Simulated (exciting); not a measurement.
**Fitting the PBEsol energy curve of YTe**

```cif
data_structure
_symmetry_space_group_name_H-M 'P 1'
_symmetry_Int_Tables_number 1
_cell_length_a 4.2992
_cell_length_b 4.2992
_cell_length_c 4.2992
_cell_angle_alpha 60.000
_cell_angle_beta 60.000
_cell_angle_gamma 60.000
_cell_volume 56.19
loop_
_atom_site_label
_atom_site_type_symbol
_atom_site_fract_x
_atom_site_fract_y
_atom_site_fract_z
_atom_site_occupancy
Te1 Te 0.00000 0.00000 0.00000 1
Y1 Y 0.50000 0.50000 0.50000 1
```

The cell was scaled at fixed shape and fractions and run with exciting, all-electron LAPW+lo, shipped species files, valence relativity iora*; PBEsol, k mesh 8 × 8 × 8 on the cell of 2 atoms, fermi-dirac occupations of 0.05 eV, no spin polarisation, no spin-orbit coupling. Energies are those that the program minimises, any entropy of the smearing included. For a metal such a mesh isn't converged to the digits shown.

```csv
V (Å³/atom),energy over the lowest row (meV/atom)
26.4088,25.03
26.9707,10.99
27.5326,?
28.0945,0.00
28.6564,2.19
29.2182,8.78
29.7801,19.10
```

**Question.** Fit the third-order Birch-Murnaghan form, give V0, B0 and B′, and predict the energy left open.

**Answer.** With y = (V0/V)^(2/3), E = E0 + (9 V0 B0/16) [(y - 1)³ B′ + (y - 1)² (6 - 4y)]. Least squares through the rows shown give V0 = 28.1196 Å³/atom, E0 = 0.07 meV, B0 = 68.92 GPa (1 eV/Å³ = 160.218 GPa) and B′ = 4.26, with a largest miss of 0.08 meV, so B0 and B′ are loose. At V = 27.5326 the form with these constants gives 2.80 meV; the run gave 2.80 meV an atom.
